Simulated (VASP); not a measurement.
# SnS2 (P6_3mc) in VASP: further runs, part 2 of 2

VASP 6.6.1.

## Step 3: Band structure, PBEsol

Input file INCAR:

```
ALGO = Fast
EDIFF = 1E-7
ENCUT = 520
GGA = PS
ISIF = 2
ISMEAR = 0
KPAR = 2
LASPH = True
LCHARG = False
LREAL = False
LWAVE = False
NELM = 100
PREC = Accurate
SIGMA = 0.02
```

Input file KPOINTS:

```
k-points
0
Gamma
  8 8 4
```

Input file POSCAR:

```
SnS2
1.0
    3.6758468805      0.0000000000      0.0000000000
   -1.8379234402      3.1833767789      0.0000000000
    0.0000000000      0.0000000000     12.3389486200
Sn S
2 4
Direct
    0.6666666667      0.3333333333      0.1250100700
    0.3333333333      0.6666666667      0.6250100700
    0.0000000000      0.0000000000      0.5065878100
    0.0000000000      0.0000000000      0.0065878100
    0.3333333333      0.6666666667      0.2434041200
    0.6666666667      0.3333333333      0.7434041200
```

Input file KPOINTS_OPT:

```
path GMKGALHA,LM,KH
10
line-mode
reciprocal
 0.0000000000  0.0000000000  0.0000000000  G
 0.5000000000  0.0000000000  0.0000000000  M

 0.5000000000  0.0000000000  0.0000000000  M
 0.3333333333  0.3333333333  0.0000000000  K

 0.3333333333  0.3333333333  0.0000000000  K
 0.0000000000  0.0000000000  0.0000000000  G

 0.0000000000  0.0000000000  0.0000000000  G
 0.0000000000  0.0000000000  0.5000000000  A

 0.0000000000  0.0000000000  0.5000000000  A
 0.5000000000  0.0000000000  0.5000000000  L

 0.5000000000  0.0000000000  0.5000000000  L
 0.3333333333  0.3333333333  0.5000000000  H

 0.3333333333  0.3333333333  0.5000000000  H
 0.0000000000  0.0000000000  0.5000000000  A

 0.5000000000  0.0000000000  0.5000000000  L
 0.5000000000  0.0000000000  0.0000000000  M

 0.3333333333  0.3333333333  0.0000000000  K
 0.3333333333  0.3333333333  0.5000000000  H
```

Potentials or basis: VASP PAW PBE potentials, release 64 (Sn_d, S).

On the command line:

```bash
> cat potpaw_PBE.64/Sn_d/POTCAR potpaw_PBE.64/S/POTCAR > POTCAR
> mpirun -np 2 vasp_std > vasp.out
```

Run time: 2.6 min. Hardware: 2 MPI ranks of Intel Xeon Platinum 8559C (Emerald Rapids), shared host; peak memory 0.38 GiB.

It converged, with:

```
Free energy             : -28.5331 eV
Pressure                : -0.6 GPa
Largest force           : 0.047 eV/Å
Band gap on the k mesh  : 1.33 eV, indirect (least direct gap 1.55 eV)
Band gap along the path : 1.33 eV, indirect (least direct gap 1.55 eV)
```

Forces on the atoms (eV/Å):
```
Sn   0.000  0.000  0.001
Sn   0.000  0.000  0.001
S    0.000  0.000 -0.047
S    0.000  0.000 -0.047
S    0.000  0.000  0.046
S    0.000  0.000  0.046
```

Stress tensor (GPa, compression positive):
```
-0.98  0.00  0.00
 0.00 -0.98  0.00
 0.00  0.00  0.06
```

Levels at the corners of the path, in eV from the valence-band top:
```csv
point,band 24,band 25,band 26,band 27,band 28,band 29
Γ,-0.15,-0.15,-0.07,1.93,2.91,3.59
M,-0.42,-0.31,-0.22,1.33,1.62,4.50
M,-0.42,-0.31,-0.22,1.33,1.62,4.50
K,-0.72,-0.72,-0.33,2.69,2.69,5.58
K,-0.72,-0.72,-0.33,2.69,2.69,5.58
Γ,-0.15,-0.15,-0.07,1.93,2.91,3.59
Γ,-0.15,-0.15,-0.07,1.93,2.91,3.59
A,-0.18,-0.18,-0.18,2.50,2.50,3.63
A,-0.18,-0.18,-0.18,2.50,2.50,3.63
L,-0.60,-0.32,-0.32,1.54,1.54,4.60
L,-0.60,-0.32,-0.32,1.54,1.54,4.60
H,-0.68,-0.68,-0.68,2.62,2.62,6.12
H,-0.68,-0.68,-0.68,2.62,2.62,6.12
A,-0.18,-0.18,-0.18,2.50,2.50,3.63
L,-0.60,-0.32,-0.32,1.54,1.54,4.60
M,-0.42,-0.31,-0.22,1.33,1.62,4.50
K,-0.72,-0.72,-0.33,2.69,2.69,5.58
H,-0.68,-0.68,-0.68,2.62,2.62,6.12
```

Caveat: the PAW data sets were made with another functional, which shifts forces and pressure a little; spin-orbit coupling is left out, which moves the levels of the heavy elements; this functional lacks dispersion, which binds the layers, so the pressure and a relaxed spacing across them are unreliable.

## Step 4: Band structure, rSCAN

Input file INCAR:

```
  PREC = Accurate
  ENCUT = 500
  EDIFF = 1E-6
  ISMEAR = 0
  SIGMA = 0.05
  LREAL = F
  LASPH = T
  NELM = 60
  ALGO = Normal
  ISIF = 2
  LWAVE = F
  LCHARG = F
  METAGGA = RSCAN
  LMIXTAU = T
```

Input file SnS2.cif:

```cif
data_SnS2
_cell_length_a 3.67584688
_cell_length_b 3.67584688
_cell_length_c 12.33894862
_cell_angle_alpha 90.00000000
_cell_angle_beta 90.00000000
_cell_angle_gamma 120.00000000
_space_group_name_H-M_alt 'P6_3mc'
_space_group_name_Hall 'P 6c -2c'
_space_group_IT_number 186
loop_
_space_group_symop_operation_xyz
'x,y,z'
'x-y,x,z+1/2'
'-y,x-y,z'
'-x,-y,z+1/2'
'-x+y,-x,z'
'y,-x+y,z+1/2'
'y,x,z+1/2'
'x,x-y,z'
'x-y,-y,z+1/2'
'-y,-x,z'
'-x,-x+y,z+1/2'
'-x+y,y,z'
loop_
_atom_site_label
_atom_site_type_symbol
_atom_site_symmetry_multiplicity
_atom_site_Wyckoff_symbol
_atom_site_fract_x
_atom_site_fract_y
_atom_site_fract_z
_atom_site_occupancy
Sn1 Sn 2 b 0.6666666667 0.3333333333 0.1250100700 1
S1 S 2 a 0.0000000000 0.0000000000 0.5065878100 1
S2 S 2 b 0.3333333333 0.6666666667 0.2434041200 1
```

Input file KPOINTS:

```
Automatic mesh
0
Gamma
  8 8 3
```

Input file POSCAR:

```
Sn S 
 1.0000000000000000
     3.6758468799999999    0.0000000000000000    0.0000000000000000
    -1.8379234399999991    3.1833767785017693    0.0000000000000000
     0.0000000000000000    0.0000000000000000   12.3389486200000000
 Sn  S  
   2   4
Cartesian
  1.8379234401837923  1.0611255927278105  1.5424928307126031
  0.0000000001837928  2.1222511857739583  7.7119671407126029
  0.0000000000000000  0.0000000000000000  6.2507609591083222
  0.0000000000000000  0.0000000000000000  0.0812866491083232
 -0.0000000001837918  2.1222511857739588  3.0033509305763140
  1.8379234398162081  1.0611255927278105  9.1728252405763140
```

KPOINTS_OPT is that of step 3.

Potentials or basis: VASP PAW PBE potentials, release 64 (Sn, S).

On the command line:

```bash
> ase convert -i cif -o vasp SnS2.cif POSCAR
> cat potpaw_PBE.64/Sn/POTCAR potpaw_PBE.64/S/POTCAR > POTCAR
> mpirun -np 1 vasp_std > vasp.out
```

It took 9 min on 1 thread of Intel Xeon Platinum 8375C at 2.90GHz (Ice Lake), shared host; peak memory 0.32 GiB.

It converged, with:

```
Free energy             : -132.0077 eV
Pressure                : -0.5 GPa
Largest force           : 0.082 eV/Å
Band gap on the k mesh  : 1.71 eV, indirect (least direct gap 1.94 eV)
Band gap along the path : 1.70 eV, indirect (least direct gap 1.94 eV)
```

Forces on the atoms (eV/Å):
```
Sn   0.000  0.000  0.000
Sn   0.000  0.000  0.000
S    0.000  0.000  0.082
S    0.000  0.000  0.082
S    0.000  0.000 -0.082
S    0.000  0.000 -0.082
```

Stress tensor (GPa, compression positive):
```
-0.63  0.00  0.00
 0.00 -0.63  0.00
 0.00  0.00 -0.37
```

Levels at the corners of the path, in eV from the valence-band top:
| point | band 13 | band 14 | band 15 | band 16 | band 17 | band 18 | band 19 | band 20 |
| --- | --- | --- | --- | --- | --- | --- | --- | --- |
| Γ | -0.24 | -0.17 | -0.17 | -0.06 | 2.43 | 3.36 | 4.23 | 4.32 |
| M | -0.72 | -0.43 | -0.31 | -0.23 | 1.70 | 2.00 | 5.12 | 5.37 |
| M | -0.72 | -0.43 | -0.31 | -0.23 | 1.70 | 2.00 | 5.12 | 5.37 |
| K | -1.03 | -0.72 | -0.72 | -0.34 | 3.06 | 3.06 | 6.19 | 6.59 |
| K | -1.03 | -0.72 | -0.72 | -0.34 | 3.06 | 3.06 | 6.19 | 6.59 |
| Γ | -0.24 | -0.17 | -0.17 | -0.06 | 2.43 | 3.36 | 4.23 | 4.32 |
| Γ | -0.24 | -0.17 | -0.17 | -0.06 | 2.43 | 3.36 | 4.23 | 4.32 |
| A | -0.20 | -0.20 | -0.20 | -0.20 | 2.97 | 2.97 | 4.27 | 4.27 |
| A | -0.20 | -0.20 | -0.20 | -0.20 | 2.97 | 2.97 | 4.27 | 4.27 |
| L | -0.59 | -0.59 | -0.33 | -0.33 | 1.91 | 1.91 | 5.20 | 5.20 |
| L | -0.59 | -0.59 | -0.33 | -0.33 | 1.91 | 1.91 | 5.20 | 5.20 |
| H | -0.68 | -0.68 | -0.68 | -0.68 | 3.00 | 3.00 | 6.71 | 6.77 |
| H | -0.68 | -0.68 | -0.68 | -0.68 | 3.00 | 3.00 | 6.72 | 6.73 |
| A | -0.20 | -0.20 | -0.20 | -0.20 | 2.97 | 2.97 | 4.27 | 4.27 |
| L | -0.59 | -0.59 | -0.33 | -0.33 | 1.91 | 1.91 | 5.20 | 5.20 |
| M | -0.72 | -0.43 | -0.31 | -0.23 | 1.70 | 2.00 | 5.12 | 5.37 |
| K | -1.03 | -0.72 | -0.72 | -0.34 | 3.06 | 3.06 | 6.18 | 6.59 |
| H | -0.68 | -0.68 | -0.68 | -0.68 | 3.00 | 3.00 | 6.71 | 6.76 |

Caveat: the PAW data sets were made with another functional, which shifts forces and pressure a little; spin-orbit coupling is left out, which moves the levels of the heavy elements.

## Step 5: For comparison

An earlier run on the cell as given: functional PBE; potentials or basis VASP PAW PBE potentials, release 64 (Sn_d, S); cutoff 520 eV; k mesh 8 × 8 × 3; occupations fermi-dirac, width 0.05 eV; no spin polarisation.

* Pressure: 2.1 GPa
* Largest force: 0.226 eV/Å
* Band gap on the k mesh: 1.42 eV, indirect (least direct gap 1.63 eV)

## Step 6: Overview

| task | level | potentials or basis | k mesh | cutoff (eV) | smearing | ladder | gap on the mesh (eV) | pressure (GPa) | largest force (eV/Å) |
| --- | --- | --- | --- | --- | --- | --- | --- | --- | --- |
| band structure | LDA | VASP PAW LDA potentials, release 64 (Sn_d, S) | 8 × 8 × 4 | 520 | gaussian 0.02 eV | free | 1.24 | -2.3 | 0.06 |
| band structure | PBEsol | VASP PAW PBE potentials, release 64 (Sn_d, S) | 8 × 8 × 4 | 520 | gaussian 0.02 eV | free | 1.33 | -0.6 | 0.05 |
| band structure | rSCAN | VASP PAW PBE potentials, release 64 (Sn, S) | 8 × 8 × 3 | 500 | gaussian 0.05 eV | - | 1.71 | -0.5 | 0.08 |
| single point | PBE | VASP PAW PBE potentials, release 64 (Sn_d, S) | 8 × 8 × 3 | 520 | fermi-dirac 0.05 eV | - | 1.42 | 2.1 | 0.23 |

Alike in all rows: no spin polarisation; cell as given.

Caveats: spin-orbit coupling is left out, which moves the levels of the heavy elements; the PAW data sets were made with another functional, which shifts forces and pressure a little (some runs); this functional lacks dispersion, which binds the layers, so the pressure and a relaxed spacing across them are unreliable (some runs); an odd mesh through Γ misses points on the zone boundary, where band edges often lie (some runs).

Absolute energies hang on the potentials; compare differences alone.
